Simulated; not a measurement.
# Band structure of CuRhO$_{2}$

```
CELL_PARAMETERS angstrom
1.53750 0.88768 5.72167
-1.53750 0.88768 5.72167
0.00000 -1.77535 5.72167
ATOMIC_POSITIONS crystal
Cu 0.00000 0.00000 0.00000
Rh 0.50000 0.50000 0.50000
O 0.11100 0.11100 0.11100
O 0.88900 0.88900 0.88900
```

Atoms are numbered in the order listed.

The cell comes from COD entry 1008162, which wasn't checked; take it as a given geometry.

All numbers below come from DFT, PBE, all-electron LAPW, scalar-relativistic.

Sampling and basis: a Γ-centred 14×14×14 k mesh, Fermi–Dirac smearing of 0.05 eV, basis error target 1 meV/atom, no spin polarisation.

Points in fractions of the reciprocal vectors of this cell: Γ (0, 0, 0), T (0.5, 0.5, 0.5), H2 (0.817, 0.183, 0.5), H0 (0.5, -0.183, 0.183), L (0.5, 0, 0), S0 (0.341, -0.341, 0), S2 (0.659, 0, 0.341), F (0.5, 0, 0.5). The path joins them by straight lines in the order Γ–T–H2–H0–L–Γ–S0–S2–F; legs that retrace an earlier one aren't tabulated. Energies are in eV from the top of the valence band.

Is there a gap?

0.75 eV.

List the levels between -5 and 5 eV at the symmetry points.


Γ: -4.21, -3.59, -3.21 (×2), -2.08 (×2), -1.90 (×2), -1.61 (×2), -0.65, 1.78, 3.20 (×2)
T: -3.63 (×2), -3.47, -1.99 (×2), -1.80 (×2), -1.27 (×2), -0.02, 2.62, 3.00 (×2), 4.97
H2: -4.43, -2.13, -1.95, -1.93, -1.69, -1.35, -1.33, -0.48, -0.02, 2.12, 2.18, 4.35
H0: -4.43, -2.13, -1.95, -1.93, -1.69, -1.35, -1.33, -0.48, -0.02, 2.12, 2.18, 4.35
L: -5.00, -4.53, -2.57, -1.62, -1.61, -1.50, -1.46, -0.93, -0.70, -0.65, 2.10, 2.82, 2.89
S0: -4.43, -2.13, -1.95 (×2), -1.66, -1.38, -1.31, -0.45, -0.03, 2.09, 2.17, 4.64
S2: -4.43, -2.13, -1.95 (×2), -1.66, -1.38, -1.31, -0.45, -0.03, 2.09, 2.17, 4.64
F: -4.27, -4.23, -2.77, -2.27, -1.82, -1.46, -1.40, -0.92, -0.89, -0.26, 1.88, 2.64, 3.02

Kohn–Sham gaps of semilocal functionals usually fall short of measured ones.

Time and hardware: the run behind this (4 atoms in its input) took 7.7 min of wall time on one thread of Arm Neoverse V1. Launch command: `dft run input.yaml --threads 1 --pin off --max-ram 3072MiB --backend cpu --events-out ev --progress --plain --runs-dir out`. The host was shared, so the time is rough. The program was a development build.
